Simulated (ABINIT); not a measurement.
Crystal: LaSb.

```xyz
2
Lattice="0.0000 3.2450 3.2450 3.2450 0.0000 3.2450 3.2450 3.2450 0.0000" Properties=species:S:1:pos:R:3 pbc="T T T"
La    0.0000    0.0000    0.0000
Sb    3.2450    3.2450    3.2450
```

Base run:

- Program: ABINIT 10.8.3 (patched build)
- Functional: WC
- Potentials or basis: JTH PAW PBE v2.0
- Cutoff: 680 eV
- k mesh: 7 × 7 × 7
- Occupations: fermi-dirac, width 0.05 eV
- Spin: no spin polarisation

Its results: band gap on the k mesh none (metal or under the smearing width); pressure -0.8 GPa.

Problem. After a change of settings the same cell gave: band gap on the k mesh none (metal or under the smearing width); pressure 3.4 GPa. Which change was it?
A. functional from WC to BP86
B. functional from WC to AM05
C. functional from WC to HCTH407
D. functional from WC to LDA; potentials or basis from JTH PAW PBE v2.0 to JTH PAW LDA v2.0

Solution. C.

Caveats: the PAW data sets were made with another functional, which shifts forces and pressure a little; spin-orbit coupling is left out, which moves the levels of the heavy elements.

The runs don't all hold the same shells in valence.

Run times: 12 timed runs behind this (inputs of 2 atoms) needed 15 s to 5.3 min of wall time each (median 3.4 min), on one thread of Arm Neoverse V1 or Arm Neoverse V2. Among them: PBE single point (2 runs), 15 to 24 s each; HCTH407 band structure, 5 min. This isn't a like-for-like benchmark. The hosts were shared, so the times are rough.
